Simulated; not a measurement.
# YbI2 (P-3m1): notebook

The runs below take YbI2 through single point, with PBEsol.

All numbers are computed with an electronic-structure code; they aren't measurements. Logs are shortened: lines on timing, memory, paths and dates and some standing lists are left out, and cuts for length are marked.

**1. Starting point**

The structure is trigonal, space group P-3m1 (No. 164). Conventional cell: a = 4.496 Å, b = 4.496 Å, c = 7.697 Å, α = 90.00°, β = 90.00°, γ = 120.00°. Yb (site symmetry -3m) has 6 I at 3.15 Å as nearest neighbours. Around I (site symmetry 3m) lie 3 Yb at 3.15 Å.

The cell comes from a database or a generator and needn't be the stable form of this composition.

**2. Single point, PBEsol, collinear spin, ferromagnetic start**

Input file input.yaml:

```yaml
crystal:
  lattice:
    - [4.4956981404, 0.0, 0.0]
    - [-2.2478490702, 3.8933887973, 0.0]
    - [0.0, 0.0, 7.697032]
  atoms:
    - { symbol: Yb, position: [0.0, 0.0, 0.0], spin: 0.8 }
    - { symbol: I, position: [0.6666666667, 0.3333333333, 0.230881] }
    - { symbol: I, position: [0.3333333333, 0.6666666667, 0.769119] }
hamiltonian:
  xc: pbesol
  pseudopotentials: { kind: paw }
magnetization:
  spin_polarized: true
  initial_magnetization: 0.8
  spin_locking: { lock_magnetization: hard }
kpoints:
  mp_grid: { grid: [6, 6, 3] }
scf:
  occupations: { method: fermi_dirac, width: 0.05 }
  lower_state_search: "off"
output:
  forces: true
  stress: true
  eigenvalues: true
```

Potentials or basis: built-in PAW.

Command:

```bash
$ dft run input.yaml --threads 2 --pin off --max-ram 5632MiB --backend cpu --events-out ev --progress --plain --runs-dir out
```

What it wrote:

```text
Warning: output.stress: scf.convergence.dr2_threshold = 1e-7 eV (the SCF's general default) is looser than the 3e-10 eV advised for a printed stress (1e-10 eV for each atom of the cell: 3). What an SCF threshold leaves in a stress goes as its square root, and in the free energy as the threshold itself, and one threshold admits the most on a small cell: of the crystals measured, under no hybrid functional and no lock of the moments, on runs that ended without the residual-converged pass, on stresses that held no estimate of that error, the worst erred by over 100 MPa in a component at 1e-7 eV an atom and by under 5 at 1e-10. Set scf.convergence.dr2_threshold to 3e-10 eV or tighter. The threshold is an SCF's pass mark: one that does not reach it within its budget of iterations ends unconverged, or closes short of it on a stop that the run arms, and scf.convergence.dr2_threshold's page says what that costs each kind of run
Warning: RAYON_NUM_THREADS=2 ignored (pool sized by the plan → 2); use --threads N
Engine: dft, x86_64-unknown-linux-gnu
Pseudopotentials: kind: paw
Pseudopotential: Yb, paw, valence charge 24, recommended cutoff 420 eV (normal), Yb.paw
Pseudopotential: I, paw, valence charge 17, recommended cutoff 420 eV (normal), I.paw
Functional definition: PBEsol
  exchange = pbesol_x
  correlation = pbesol_c
Crystal: 3 atoms, lattice volume = 134.725 Å³
Basis set: ecut = 420 eV, 2623 PW (Γ), exchange–correlation on 64×64×108 points (8 copies of the dense FFT grid, shifted against one another)
Bands: 36, of which v1, the nominal top of the filled ones, is band 29 counted from 1 (28 counted from 0)
Symmetry: 12 space group operations
Space group: P-3m1 (ITA 164), of the structure as read, at distance tolerance 5.1e-5 Å
Magnetic group: BNS 164.85 (UNI 1315), of the structure as read, at distance tolerance 5.1e-5 Å
k-points: 17 of 108
Non-local potential: Yb, projectors of the file, l = 0: 3, l = 1: 2, l = 2: 2, l = 3: 3
Non-local potential: I, projectors of the file, l = 0: 2, l = 1: 2, l = 2: 2, l = 3: 2
PAW form: soft (Blöchl's): semilocal exchange-correlation on the pseudo side does not see the compensation charge
PAW frozen core: Yb, regenerated for the run's functional, and the local potential with it (the file was generated under x = pbe(κ = 0.804, μ = 0.2195149727645171), c = pbe(β = 0.06672455060314922))
PAW frozen core: I, regenerated for the run's functional, and the local potential with it (the file was generated under x = pbe(κ = 0.804, μ = 0.2195149727645171), c = pbe(β = 0.06672455060314922))
PAW one-centre angular grid: Yb, 590 points (default); XC on 64 Gauss nodes
PAW one-centre angular grid: I, 590 points (default); XC on 64 Gauss nodes
Initial density: superposition of atomic densities (chi_scale 0.1, normalization cell)
Starting moments: Σ|m| = 0.8 μB on 1 of 3 sites
Initial wavefunctions: pseudopotential atomic-orbital guess
Functional: x = pbesol(κ = 0.804, μ = 0.12345679012345678), c = pbesol(β = 0.046)
iter 1 solved again at ethr=5.32e-4 eV; its pass at ethr=3.10e-3 eV (dr2=3.09e-1 eV) is discarded
SCF iter   1: F=—  HF=-28544.879833 eV  |F-HF|=—  |Δ(HF+E_count)|=         —  Δρ=1.04e-2 (↑1.04e-2 ↓8.37e-3)  dr2=3.26e-1  dr2_m=5.53e-2  M=0.800 μB ∫|m|=0.800 μB  β_m=0.30  ethr=5.32e-4  ⟨swp⟩=1.7  Hψ=6407  notcnv=0
preconditioner: auto → Resta (q_TF=auto, 2.371 Å⁻¹)  ε∞=6.7  [insulator: Δε(μ)=0.295 eV  Ē_g=7.328 eV  σ=0.050 eV  W_gap=0.53  n_scr=34 (ndim 8)  ℏωp=17.5 eV  f_vac=0.215  D(μ)=9.33/eV (n_scr^D=98)  ε∞_Penn≈6.7]
[... 15 lines left out ...]
SCF 1 converged in 14 iterations: F = -28544.850164 eV  dr2 = 8.51e-9
SCF converged after 14 iterations
Stability checked in part: among states of this total moment the steps that led to this state did not find it unstable. No probe was made; neither looks for a lower state of another moment (fixed_total_moment; see scf.lower_state_search)
Magnetization: 0.8000 μB (29.4000 up, 28.6000 down)
Absolute magnetization: 0.8186 μB (∫|ρ↑−ρ↓|, with the PAW one-centre terms)
Spin contamination: 0.0009 ħ² per cell (⟨S²⟩ above its minimum at these occupations)
Per-site moments (μB) at R_I (Å): [(0.5295594374063836, 1.297584922971849), (0.006064378235529063, 1.297584922971849), (0.00606437823552927, 1.297584922971849)]
Free energy (F): -28544.850164 eV
Harris-Foulkes:  -28544.850164 eV  (|F-HF|=8.55e-9)
Internal energy: -28544.765804 eV  (E = F + TS)
E sigma→0 (E₀):  -28544.807984 eV
Entropy (-TS):   -0.084360 eV (-28.120 meV/atom)
Fermi energy:    6.585260 (↑ 8.008540, ↓ 5.161979) eV
--- Per-component energies (eV) ---
  E_band       = -913.747112
  E_kinetic    = 734.072207
  E_local      = -12876.388938  (includes V_loc(G=0)·N_el)
  E_nonlocal   = 367.214780
  E_hartree    = 6015.143575
  E_xc         = -416.782888
  E_vxc        = -460.102203  (∫ρ·V_xc dr)
  E_paw        = -16703.786149  (= ΣΔE_a)
  E_vpaw       = -708.836397  (= ΣTr[D̂ρ^β])
  E_aug_tail   = 0.000033  (compensation charges beyond the density's cutoff)
  E_ewald      = -5666.191903
  E_core_change = 1.953478  (= ΣΔE_core)
  E_smearing   = -0.084360  (= −TS)
  E_closure    = 0.000000  (closes the sum)
  Σ components = -28544.850164   (vs F -28544.850164, Δ=0.00e0)
--- Forces (eV/Å), atoms counted from 1 ---
  atom   1  Yb    -0.00000000    -0.00000000     0.00000000
  atom   2  I     -0.00000000     0.00000000    -0.30178298
  atom   3  I      0.00000000    -0.00000000     0.30178298
  max |Σ_I F_I| component: 2.89e-19 eV/Å
--- Stress (GPa, compression-positive) ---
       -2.464838       0.000000       0.000000
        0.000000      -2.464838       0.000000
        0.000000       0.000000      -1.500035
  P = ⅓ Tr σ = -2.1432 GPa (-21.432 kbar)
--- Band table (eV; the first three rows and the last of 34) ---
  k-point 0 ↑: bands = ["-46.2312", "-39.2803", "-39.2803", "-39.2803", "-39.2803", "-39.2738", "-39.2738", "-39.2736", "-39.2736", "-39.2696", "-39.2695", "-18.4883", "-18.4698", "-18.4698", "-7.3493", "-6.9243", "1.4961", "3.0928", "3.0928", "3.6821", "3.7395", "3.7395", "4.6552", "4.6947", "4.6947", "4.7097", "4.8087", "4.8358", "4.8358", "7.7305", "8.5485", "8.5485", "8.6990", "9.2655", "10.1634", "10.1634"]
  k-point 1 ↑: bands = ["-46.2312", "-39.2803", "-39.2803", "-39.2803", "-39.2803", "-39.2738", "-39.2738", "-39.2736", "-39.2736", "-39.2696", "-39.2695", "-18.4883", "-18.4698", "-18.4698", "-7.3176", "-6.9626", "1.7323", "3.1109", "3.1109", "3.2659", "3.7172", "3.7172", "4.6549", "4.6947", "4.6947", "4.7097", "4.7440", "4.8293", "4.8293", "7.9967", "8.5315", "8.5315", "9.1213", "9.4377", "10.2754", "10.2754"]
  k-point 2 ↑: bands = ["-46.2311", "-39.2803", "-39.2803", "-39.2803", "-39.2802", "-39.2738", "-39.2738", "-39.2736", "-39.2736", "-39.2695", "-39.2695", "-18.4854", "-18.4812", "-18.4722", "-7.2546", "-6.9157", "1.6588", "2.7420", "3.0834", "3.1273", "3.6076", "3.7052", "4.6595", "4.6942", "4.6949", "4.7076", "4.7168", "4.7697", "4.7788", "8.0630", "8.7276", "8.8943", "8.9095", "9.7206", "10.2422", "10.6892"]
  k-point 16 ↓: bands = ["-46.0163", "-39.2807", "-39.2807", "-39.2807", "-39.2806", "-39.2735", "-39.2735", "-39.2735", "-39.2734", "-39.2682", "-39.2682", "-18.3073", "-18.3073", "-18.2585", "-6.8815", "-6.8815", "1.9331", "2.2694", "2.2694", "2.8635", "3.1606", "3.1606", "4.9643", "4.9760", "4.9760", "4.9964", "4.9964", "5.0026", "5.0321", "9.1059", "9.2883", "9.2883", "10.4727", "10.7654", "10.7654", "11.8518"]
```

Run time: 7 s. Hardware: 2 threads of AMD EPYC 7R43 (Zen 3), shared host; peak memory 0.53 GiB.

What came out:

| Item | Value |
| --- | --- |
| Free energy | -28544.8502 eV |
| Pressure | -2.1 GPa |
| Largest force | 0.302 eV/Å |
| Net moment | 0.80 μB per cell |
| Absolute moment | 0.82 μB per cell |
| Site moments | Yb +0.53; I +0.01 μB |

Forces in eV/Å, atoms in the order of the input:
```
Yb   0.000  0.000  0.000
I    0.000  0.000 -0.302
I    0.000  0.000  0.302
```

Stress tensor (GPa, compression positive):
```
-2.46  0.00  0.00
 0.00 -2.46  0.00
 0.00  0.00 -1.50
```

Caveat: spin-orbit coupling is left out, which moves the levels of the heavy elements; this functional lacks dispersion, which binds the layers, so the pressure and a relaxed spacing across them are unreliable; the total moment is fixed, so each spin has its own Fermi level; without U or exact exchange the f levels are misplaced, which can close gaps and shift moments and volumes; the PAW data sets come from PBE, with cores solved anew for the run's functional, which leaves a small shift of forces and pressure; the thresholds are loose for stress. The state reached can hang on the start; a lower one may exist.

**3. Single point, PBEsol, collinear spin, ferromagnetic start**

input.yaml: that of step 2 with these lines changed.

```diff
@@ -6,3 +6,3 @@
   atoms:
-    - { symbol: Yb, position: [0.0, 0.0, 0.0], spin: 0.8 }
+    - { symbol: Yb, position: [0.0, 0.0, 0.0], spin: 1.0 }
     - { symbol: I, position: [0.6666666667, 0.3333333333, 0.230881] }
@@ -14,3 +14,3 @@
   spin_polarized: true
-  initial_magnetization: 0.8
+  initial_magnetization: 1.0
   spin_locking: { lock_magnetization: hard }
```

Potentials or basis: built-in PAW.

Command:

```bash
$ dft run input.yaml --threads 2 --pin off --max-ram 5632MiB --backend cpu --events-out ev --progress --plain --runs-dir out
```

What it wrote:

```text
Warning: output.stress: scf.convergence.dr2_threshold = 1e-7 eV (the SCF's general default) is looser than the 3e-10 eV advised for a printed stress (1e-10 eV for each atom of the cell: 3). What an SCF threshold leaves in a stress goes as its square root, and in the free energy as the threshold itself, and one threshold admits the most on a small cell: of the crystals measured, under no hybrid functional and no lock of the moments, on runs that ended without the residual-converged pass, on stresses that held no estimate of that error, the worst erred by over 100 MPa in a component at 1e-7 eV an atom and by under 5 at 1e-10. Set scf.convergence.dr2_threshold to 3e-10 eV or tighter. The threshold is an SCF's pass mark: one that does not reach it within its budget of iterations ends unconverged, or closes short of it on a stop that the run arms, and scf.convergence.dr2_threshold's page says what that costs each kind of run
Warning: RAYON_NUM_THREADS=2 ignored (pool sized by the plan → 2); use --threads N
[... 7 set-up lines as earlier in the session ...]
Crystal: 3 atoms, lattice volume = 134.725 Å³
Basis set: ecut = 420 eV, 2623 PW (Γ), exchange–correlation on 64×64×108 points (8 copies of the dense FFT grid, shifted against one another)
Bands: 36, of which v1, the nominal top of the filled ones, is band 29 counted from 1 (28 counted from 0)
[... 2 set-up lines as earlier in the session ...]
Magnetic group: BNS 164.85 (UNI 1315), of the structure as read, at distance tolerance 5.1e-5 Å
k-points: 17 of 108
[... 8 set-up lines as earlier in the session ...]
Starting moments: Σ|m| = 1 μB on 1 of 3 sites
[... 2 set-up lines as earlier in the session ...]
iter 1 solved again at ethr=7.86e-4 eV; its pass at ethr=3.10e-3 eV (dr2=4.56e-1 eV) is discarded
SCF iter   1: F=—  HF=-28544.611006 eV  |F-HF|=—  |Δ(HF+E_count)|=         —  Δρ=1.53e-2 (↑1.53e-2 ↓8.05e-3)  dr2=4.74e-1  dr2_m=8.56e-2  M=1.000 μB ∫|m|=1.000 μB  β_m=0.30  ethr=7.86e-4  ⟨swp⟩=1.3  Hψ=6374  notcnv=0
preconditioner: auto → none  [metal: Δε(μ)=0.022 eV  Ē_g=7.312 eV  σ=0.050 eV  W_gap=0.11  n_scr=34 (ndim 8)  ℏωp=17.5 eV  f_vac=0.215  D(μ)=11.49/eV (n_scr^D=134)  sad-step TF]
SCF iter   2: F=—  HF=-28544.572148 eV  |F-HF|=—  |Δ(HF+E_count)|=   3.89e-2  Δρ=9.26e-3 (↑9.26e-3 ↓7.12e-3)  dr2=2.24e-1  dr2_m=4.95e-2  M=1.000 μB ∫|m|=1.000 μB  β_m=0.46  ethr=7.86e-4  ⟨swp⟩=2.6  Hψ=1873  notcnv=0
SCF iter   3: F=—  HF=-28544.549809 eV  |F-HF|=—  |Δ(HF+E_count)|=   2.23e-2  Δρ=5.54e-3 (↑5.54e-3 ↓2.75e-3)  dr2=6.63e-2  dr2_m=9.74e-3  M=1.000 μB ∫|m|=1.004 μB  β_m=0.48  ethr=3.87e-4  ⟨swp⟩=3.2  Hψ=2478  notcnv=0  defer=38
SCF iter   4: F=—  HF=-28544.546257 eV  |F-HF|=—  |Δ(HF+E_count)|=   3.55e-3  Δρ=2.11e-3 (↑1.32e-3 ↓2.11e-3)  dr2=2.17e-2  dr2_m=2.18e-3  M=1.000 μB ∫|m|=1.003 μB  β_m=0.42  ethr=1.14e-4  ⟨swp⟩=3.7  Hψ=2479  notcnv=0  defer=38
SCF iter   5: F=—  HF=-28544.543603 eV  |F-HF|=—  |Δ(HF+E_count)|=   2.65e-3  Δρ=6.14e-4 (↑6.14e-4 ↓5.65e-4)  dr2=6.97e-4  dr2_m=2.34e-4  M=1.000 μB ∫|m|=1.006 μB  β_m=0.52  ethr=3.75e-5  ⟨swp⟩=2.4  Hψ=2048  notcnv=0  defer=40
SCF iter   6: F=—  HF=-28544.544694 eV  |F-HF|=—  |Δ(HF+E_count)|=   1.09e-3  Δρ=5.22e-4 (↑1.88e-4 ↓5.22e-4)  dr2=4.63e-4  dr2_m=5.24e-5  M=1.000 μB ∫|m|=1.007 μB  β_m=0.63  ethr=1.20e-6  ⟨swp⟩=2.4  Hψ=2271  notcnv=0  defer=40
SCF iter   7: F=—  HF=-28544.545064 eV  |F-HF|=—  |Δ(HF+E_count)|=   3.70e-4  Δρ=8.39e-4 (↑5.32e-5 ↓8.39e-4)  dr2=2.85e-4  dr2_m=2.01e-4  M=1.000 μB ∫|m|=1.008 μB  β_m=0.45  ethr=7.99e-7  ⟨swp⟩=2.0  Hψ=2184  notcnv=0  defer=40
SCF iter   8: F=—  HF=-28544.544924 eV  |F-HF|=—  |Δ(HF+E_count)|=   1.40e-4  Δρ=1.69e-4 (↑6.49e-5 ↓1.69e-4)  dr2=4.35e-5  dr2_m=6.02e-6  M=1.000 μB ∫|m|=1.009 μB  β_m=0.73  ethr=4.91e-7  ⟨swp⟩=2.1  Hψ=1832  notcnv=0  defer=40
SCF iter   9: F=—  HF=-28544.544959 eV  |F-HF|=—  |Δ(HF+E_count)|=   3.53e-5  Δρ=1.04e-4 (↑2.79e-5 ↓1.04e-4)  dr2=1.85e-5  dr2_m=2.23e-6  M=1.000 μB ∫|m|=1.008 μB  β_m=0.78  ethr=7.50e-8  ⟨swp⟩=2.0  Hψ=1903  notcnv=0  defer=40
SCF iter  10: F=—  HF=-28544.544978 eV  |F-HF|=—  |Δ(HF+E_count)|=   1.89e-5  Δρ=3.96e-5 (↑1.32e-5 ↓3.96e-5)  dr2=1.25e-6  dr2_m=4.38e-7  M=1.000 μB ∫|m|=1.009 μB  β_m=0.88  ethr=3.19e-8  ⟨swp⟩=2.0  Hψ=2062  notcnv=0  defer=40
SCF iter  11: F=—  HF=-28544.544983 eV  |F-HF|=—  |Δ(HF+E_count)|=   4.23e-6  Δρ=2.61e-5 (↑3.75e-6 ↓2.61e-5)  dr2=5.29e-7  dr2_m=1.92e-7  M=1.000 μB ∫|m|=1.009 μB  β_m=0.94  ethr=2.15e-9  ⟨swp⟩=2.3  Hψ=2281  notcnv=0  defer=40
SCF iter  12: F=—  HF=-28544.544986 eV  |F-HF|=—  |Δ(HF+E_count)|=   2.93e-6  Δρ=2.53e-5 (↑1.17e-5 ↓2.53e-5)  dr2=1.22e-6  dr2_m=8.70e-8  M=1.000 μB ∫|m|=1.008 μB  β_m=0.97  ethr=9.12e-10  ⟨swp⟩=3.0  Hψ=2384  notcnv=0  defer=40
SCF iter  13: F=—  HF=-28544.544989 eV  |F-HF|=—  |Δ(HF+E_count)|=   3.13e-6  Δρ=1.98e-5 (↑1.10e-5 ↓1.98e-5)  dr2=6.42e-7  dr2_m=1.03e-7  M=1.000 μB ∫|m|=1.009 μB  β_m=0.88  ethr=9.12e-10  ⟨swp⟩=3.0  Hψ=2424  notcnv=0  defer=40
SCF iter  14: F=—  HF=-28544.544989 eV  |F-HF|=—  |Δ(HF+E_count)|=   2.02e-7  Δρ=1.21e-5 (↑4.91e-6 ↓1.21e-5)  dr2=2.02e-7  dr2_m=3.78e-8  M=1.000 μB ∫|m|=1.009 μB  β_m=0.80  ethr=9.12e-10  ⟨swp⟩=2.0  Hψ=2156  notcnv=0  defer=40
iter 15 did not close the SCF: its close was put off for a magnetic moment that had not settled (scf_convergence_deferred on its scf_iter line)
SCF iter  15: F=-28544.544989 eV  HF=-28544.544989 eV  |F-HF|=2.30e-8  |Δ(HF+E_count)|=   4.73e-8  Δρ=4.27e-6 (↑1.20e-6 ↓4.27e-6)  dr2=2.31e-8  dr2_m=5.39e-9  M=1.000 μB ∫|m|=1.009 μB  β_m=0.83  ethr=1.72e-10  ⟨swp⟩=10.7  Hψ=6099  notcnv=0
SCF iter  16: F=-28544.544989 eV  HF=-28544.544989 eV  |F-HF|=5.03e-9  |Δ(HF+E_count)|=   2.54e-9  Δρ=1.36e-6 (↑5.06e-7 ↓1.36e-6)  dr2=4.99e-9  dr2_m=5.52e-10  M=1.000 μB ∫|m|=1.009 μB  ethr=3.97e-11  ⟨swp⟩=2.6  Hψ=4962  notcnv=0
SCF 1 converged in 16 iterations: F = -28544.544989 eV  dr2 = 4.99e-9
SCF converged after 16 iterations
Stability checked in part: among states of this total moment the steps that led to this state did not find it unstable. No probe was made; neither looks for a lower state of another moment (fixed_total_moment; see scf.lower_state_search)
Magnetization: 1.0000 μB (29.5000 up, 28.5000 down)
Absolute magnetization: 1.0096 μB (∫|ρ↑−ρ↓|, with the PAW one-centre terms)
Spin contamination: 0.0012 ħ² per cell (⟨S²⟩ above its minimum at these occupations)
Per-site moments (μB) at R_I (Å): [(0.6522704150381303, 1.297584922971849), (0.014420842204208454, 1.297584922971849), (0.014420842204208363, 1.297584922971849)]
Free energy (F): -28544.544989 eV
Harris-Foulkes:  -28544.544989 eV  (|F-HF|=5.03e-9)
Internal energy: -28544.452740 eV  (E = F + TS)
E sigma→0 (E₀):  -28544.498864 eV
Entropy (-TS):   -0.092249 eV (-30.750 meV/atom)
Fermi energy:    6.352528 (↑ 7.973044, ↓ 4.732012) eV
--- Per-component energies (eV) ---
  E_band       = -922.391689
  E_kinetic    = 735.547087
  E_local      = -12863.554860  (includes V_loc(G=0)·N_el)
  E_nonlocal   = 361.350754
  E_hartree    = 6004.187495
  E_xc         = -417.483729
  E_vxc        = -461.013811  (∫ρ·V_xc dr)
  E_paw        = -16700.261094  (= ΣΔE_a)
  E_vpaw       = -703.089540  (= ΣTr[D̂ρ^β])
  E_aug_tail   = 0.000033  (compensation charges beyond the density's cutoff)
  E_ewald      = -5666.191903
  E_core_change = 1.953478  (= ΣΔE_core)
  E_smearing   = -0.092249  (= −TS)
  E_closure    = 0.000000  (closes the sum)
  Σ components = -28544.544989   (vs F -28544.544989, Δ=0.00e0)
--- Forces (eV/Å), atoms counted from 1 ---
  atom   1  Yb    -0.00000000    -0.00000000     0.00000000
  atom   2  I      0.00000000     0.00000000    -0.33988894
  atom   3  I      0.00000000    -0.00000000     0.33988894
  max |Σ_I F_I| component: 5.26e-31 eV/Å
--- Stress (GPa, compression-positive) ---
       -2.765097       0.000000       0.000000
        0.000000      -2.765097       0.000000
        0.000000       0.000000      -1.672968
  P = ⅓ Tr σ = -2.4011 GPa (-24.011 kbar)
--- Band table (eV; the first three rows and the last of 34) ---
  k-point 0 ↑: bands = ["-46.5607", "-39.2976", "-39.2976", "-39.2976", "-39.2976", "-39.2912", "-39.2912", "-39.2910", "-39.2910", "-39.2870", "-39.2869", "-18.7498", "-18.7373", "-18.7373", "-7.3612", "-6.9365", "1.4742", "3.0747", "3.0747", "3.5582", "3.6120", "3.6120", "4.1463", "4.2052", "4.2052", "4.2198", "4.3807", "4.4378", "4.4378", "7.6815", "8.4517", "8.4517", "8.6203", "9.2307", "10.0795", "10.0795"]
  k-point 1 ↑: bands = ["-46.5607", "-39.2976", "-39.2976", "-39.2976", "-39.2976", "-39.2912", "-39.2912", "-39.2910", "-39.2910", "-39.2870", "-39.2869", "-18.7498", "-18.7373", "-18.7373", "-7.3296", "-6.9748", "1.7088", "3.0926", "3.0926", "3.2075", "3.5956", "3.5956", "4.1463", "4.2053", "4.2053", "4.2198", "4.2514", "4.4255", "4.4255", "7.9265", "8.4357", "8.4357", "9.0733", "9.3884", "10.1883", "10.1883"]
  k-point 2 ↑: bands = ["-46.5606", "-39.2976", "-39.2976", "-39.2976", "-39.2975", "-39.2912", "-39.2912", "-39.2910", "-39.2910", "-39.2869", "-39.2869", "-18.7486", "-18.7466", "-18.7396", "-7.2667", "-6.9276", "1.6361", "2.7234", "3.0637", "3.0870", "3.5205", "3.5948", "4.1503", "4.2046", "4.2048", "4.2199", "4.2295", "4.3289", "4.3397", "7.9827", "8.6844", "8.8053", "8.8092", "9.6582", "10.1546", "10.6264"]
  k-point 16 ↓: bands = ["-46.2958", "-39.2970", "-39.2970", "-39.2970", "-39.2968", "-39.2897", "-39.2896", "-39.2896", "-39.2895", "-39.2843", "-39.2843", "-18.5264", "-18.5264", "-18.4683", "-6.8853", "-6.8853", "1.9353", "2.2723", "2.2723", "2.8637", "3.1535", "3.1535", "4.5177", "4.5308", "4.5308", "4.5673", "4.5673", "4.5814", "4.6165", "9.0732", "9.2595", "9.2595", "10.4579", "10.7126", "10.7126", "11.8569"]
```

It took 7.5 s on 2 threads of AMD EPYC 7R43 (Zen 3), shared host; peak memory 0.54 GiB.

Results:

```yaml
Free_energy: -28544.5450 eV
Pressure: -2.4 GPa
Largest_force: 0.340 eV/Å
Net_moment: 1.00 μB per cell
Absolute_moment: 1.01 μB per cell
Site_moments: Yb +0.65; I +0.01 μB
```

Forces on the atoms (eV/Å):
```
Yb   0.000  0.000  0.000
I    0.000  0.000 -0.340
I    0.000  0.000  0.340
```

Caveat: spin-orbit coupling is left out, which moves the levels of the heavy elements; this functional lacks dispersion, which binds the layers, so the pressure and a relaxed spacing across them are unreliable; the total moment is fixed, so each spin has its own Fermi level; without U or exact exchange the f levels are misplaced, which can close gaps and shift moments and volumes; the PAW data sets come from PBE, with cores solved anew for the run's functional, which leaves a small shift of forces and pressure; the thresholds are loose for stress. The state reached can hang on the start; a lower one may exist.

(Continued in part 2 of 2.)
